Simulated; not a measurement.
# NaCl: how the settings move a single-point run

Question: which choices in the input matter for NaCl?

Method: reference: DFT, r2SCAN, all-electron LAPW, scalar-relativistic.

## Step 1: The starting structure

Symmetry: Pm-3m, No. 221, cubic system. The conventional cell has a = 2.821 Å, b = 2.821 Å, c = 2.821 Å, α = 90.00°, β = 90.00°, γ = 90.00°. Na (site symmetry m-3m) has 8 Cl at 2.44 Å as nearest neighbours. Around Cl (site symmetry m-3m) lie 8 Na at 2.44 Å.

As a file:

```cif
data_structure
_symmetry_space_group_name_H-M 'Pm-3m'
_symmetry_Int_Tables_number 221
_cell_length_a 2.8213
_cell_length_b 2.8213
_cell_length_c 2.8213
_cell_angle_alpha 90.000
_cell_angle_beta 90.000
_cell_angle_gamma 90.000
_cell_volume 22.46
loop_
_atom_site_label
_atom_site_type_symbol
_atom_site_symmetry_multiplicity
_atom_site_Wyckoff_symbol
_atom_site_fract_x
_atom_site_fract_y
_atom_site_fract_z
_atom_site_occupancy
Na1 Na 1 a 0.00000 0.00000 0.00000 1
Cl1 Cl 1 b 0.50000 0.50000 0.50000 1
```

## Step 2: The reference run

input.yaml reads:

```yaml
crystal:
  lattice:
    - [2.821346613, 0.0, 0.0]
    - [0.0, 2.821346613, 0.0]
    - [0.0, 0.0, 2.821346613]
  atoms:
    - { symbol: Na, position: [0.0, 0.0, 0.0] }
    - { symbol: Cl, position: [0.5, 0.5, 0.5] }
kpoints:
  mp_grid: { grid: [9, 9, 9] }
scf:
  occupations: { method: fermi_dirac, width: 0.03 }
hamiltonian:
  xc: r2scan
  pseudopotentials: { kind: all_electron, lapw: { basis_error: 0.0005 } }
output:
  forces: true
  stress: true
  eigenvalues: true
```

The run is started by

```bash
dft run input.yaml --threads 1 --pin off --max-ram 2048MiB --backend cpu --events-out ev --progress --plain --runs-dir out
```

The main lines of its log:

```text
[...]
Basis set: ecut = 242.9798637915811 eV, 179 PW (Γ), exchange–correlation at level 3
[...]
k-points: 35 of 729
[...]
SCF iter   1: F=—  HF=-16986.192464 eV  |F-HF|=—  |Δ(HF+E_count)|=         —  Δρ=3.98e-2  dr2=5.10e-1  dr2_τ=2.98e-1  ethr=2.13e-3  ⟨swp⟩=2.1  Hψ=3807  notcnv=0
preconditioner: auto → none  [insulator: Δε(μ)=6.017 eV  Ē_g=24.659 eV  σ=0.030 eV  W_gap=1.00  n_scr=6 (ndim 8)  ℏωp=29.3 eV  f_vac=0.000  D(μ)=0.00/eV (n_scr^D=0)  ε∞_Penn≈2.4]
SCF iter   2: F=—  HF=-16986.015340 eV  |F-HF|=—  |Δ(HF+E_count)|=   1.77e-1  Δρ=1.26e-2  dr2=5.18e-2  dr2_τ=1.06e-2  ethr=2.12e-3  ⟨swp⟩=3.0  Hψ=1808  notcnv=0
[...]
SCF iter   5: F=—  HF=-16986.023443 eV  |F-HF|=—  |Δ(HF+E_count)|=   2.93e-5  Δρ=1.19e-4  dr2=1.62e-6  dr2_τ=1.00e-6  ethr=8.12e-8  ⟨swp⟩=3.0  Hψ=1657  notcnv=0
SCF iter   6: F=-16986.023448 eV  HF=-16986.023448 eV  |F-HF|=9.83e-8  |Δ(HF+E_count)|=   4.67e-6  Δρ=2.13e-5  dr2=5.57e-8  dr2_τ=6.40e-10  ethr=6.76e-9  ⟨swp⟩=3.0  Hψ=1658  notcnv=0
[...]
SCF converged after 6 iterations
Free energy (F): -16986.023448 eV
[...]
E sigma→0 (E₀):  -16986.023448 eV
Fermi energy:    13.659180 eV
[...]
  P = ⅓ Tr σ = 75.0184 GPa (750.184 kbar)
[...]
```

Wall time 8.4 s (1 thread of Intel Xeon Platinum 8375C at 2.90GHz (Ice Lake), shared host).

## Step 3: Changed: mp_grid.grid [6, 6, 6], preconditioner kerker

input.yaml: that of step 2 with these lines changed.

```diff
@@ -9,5 +9,6 @@
 kpoints:
-  mp_grid: { grid: [9, 9, 9] }
+  mp_grid: { grid: [6, 6, 6] }
 scf:
   occupations: { method: fermi_dirac, width: 0.03 }
+  mixing: { preconditioner: kerker }
 hamiltonian:
```

The run is started by

```bash
dft run input.yaml --threads 1 --pin off --max-ram 2048MiB --backend cpu --events-out ev --progress --plain --runs-dir out
```

Output, cut to the lines that bear on the results:

```text
LAPW: plane waves up to 7.986 Å⁻¹, error target 5.0e-4 eV per atom; small_component_spin mean_spin; Na in spheres of 1.244 Å, 9 of its electrons in bands, Dirac shells []; Cl in spheres of 1.200 Å, 15 of its electrons in bands, Dirac shells []
[...]
Pseudopotentials: kind: all_electron
Pseudopotential: Na, LAPW, valence charge 9, Koelling and Harmon's equation, gaussian nucleus
Pseudopotential: Cl, LAPW, valence charge 15, Koelling and Harmon's equation, gaussian nucleus
Functional definition: r2SCAN
[...]
Crystal: 2 atoms, lattice volume = 22.458 Å³
Basis set: ecut = 242.9798637915811 eV, 179 PW (Γ), exchange–correlation at level 3
Bands: 16, of which v1, the nominal top of the filled ones, is band 12 counted from 1 (11 counted from 0)
Symmetry: 48 space group operations
Space group: Pm-3m (ITA 221), of the structure as read, at distance tolerance 2.8e-5 Å
k-points: 20 of 216
[...]
SCF iter   1: F=—  HF=-16986.189342 eV  |F-HF|=—  |Δ(HF+E_count)|=         —  Δρ=3.98e-2  dr2=5.11e-1  dr2_τ=2.99e-1  ethr=2.13e-3  ⟨swp⟩=2.0  Hψ=2177  notcnv=0
[...]
the basis was enlarged: its passes take 2.3 MiB over the memory plan, 1 of 1 planned eigensolver slots
[...]
SCF iter   8: F=-16986.019559 eV  HF=-16986.019559 eV  |F-HF|=2.76e-8  |Δ(HF+E_count)|=   1.17e-6  Δρ=1.94e-5  dr2=7.56e-8  dr2_τ=2.46e-8  ethr=7.47e-9  ⟨swp⟩=2.8  Hψ=910  notcnv=0
[...]
SCF converged after 8 iterations
Free energy (F): -16986.019559 eV
[...]
E sigma→0 (E₀):  -16986.019559 eV
Fermi energy:    13.536960 eV
[...]
--- Forces (eV/Å), atoms counted from 1 ---
  atom   1  Na    -0.00000000    -0.00000000     0.00000000
  atom   2  Cl     0.00000000    -0.00000000     0.00000000
[...]
--- Stress (GPa, compression-positive) ---
       75.141663       0.000000       0.000000
        0.000000      75.141663       0.000000
        0.000000       0.000000      75.141663
  P = ⅓ Tr σ = 75.1417 GPa (751.417 kbar)
--- Band table (eV; the first three rows and the last of 20) ---
  k-point 0: bands = ["-238.7766", "-175.4985", "-175.4985", "-175.4985", "-42.2549", "-12.6158", "-12.6158", "-12.6158", "-6.8904", "9.7565", "9.7565", "9.7565", "18.0688", "18.0688", "20.0001", "29.1020"]
[...]
```

Wall time 7.5 s (1 thread of Intel Xeon Platinum 8375C at 2.90GHz (Ice Lake), shared host).

Changing the k-point mesh and mixing moves the energy by +1.9 meV/atom, and the gap on the mesh goes from 5.18 to 4.81 eV. The energy is not variational in the mesh, so the sign tells nothing. Of the settings changed, the mesh is the one that moves energies this far. A gap read on a mesh depends on which points the mesh holds, and a coarse mesh shifts the density too.

## Step 4: All runs together

| run | ending | energy change | pressure (GPa) | gap (eV) | force (eV/Å) | cycles | time |
| --- | --- | --- | --- | --- | --- | --- | --- |
| reference | converged | 0 | 75.0 | 5.18 | 0.00 | 6 | 8.4 s |
| 1: mp_grid.grid [6, 6, 6], preconditioner kerker | converged | +1.9 meV/atom | 75.1 | 4.81 | 0.00 | 8 | 7.5 s |

Residual by cycle in the longest SCF loop of each run; runs are numbered as in the table. The quantity is the density residual dr2, in eV.

| cycle | reference | run 1 |
| --- | --- | --- |
| 1 | 0.51 | 0.511 |
| 2 | 0.0518 | 0.246 |
| 3 | 0.00254 | 0.0633 |
| 4 | 1.9e-5 | 0.0011 |
| 5 | 1.6e-6 | 1.1e-4 |
| 6 | 5.6e-8 | 3.4e-5 |
| 7 | - | 1.8e-6 |
| 8 | - | 7.6e-8 |

What this shows: Changing the k-point mesh and mixing moves the energy by +1.9 meV/atom, and the gap on the mesh goes from 5.18 to 4.81 eV. Sampling errors of the energy have no fixed sign. Of the settings changed, the mesh is the one that moves energies this far. A gap read on a mesh depends on which points the mesh holds, and a coarse mesh shifts the density too. The structure is not at rest: the sound run finds 75 GPa, so these are no properties of the relaxed crystal. 

The gaps are Kohn-Sham values of a semilocal functional, not quasiparticle or optical gaps. Such gaps usually fall short of the measured ones.
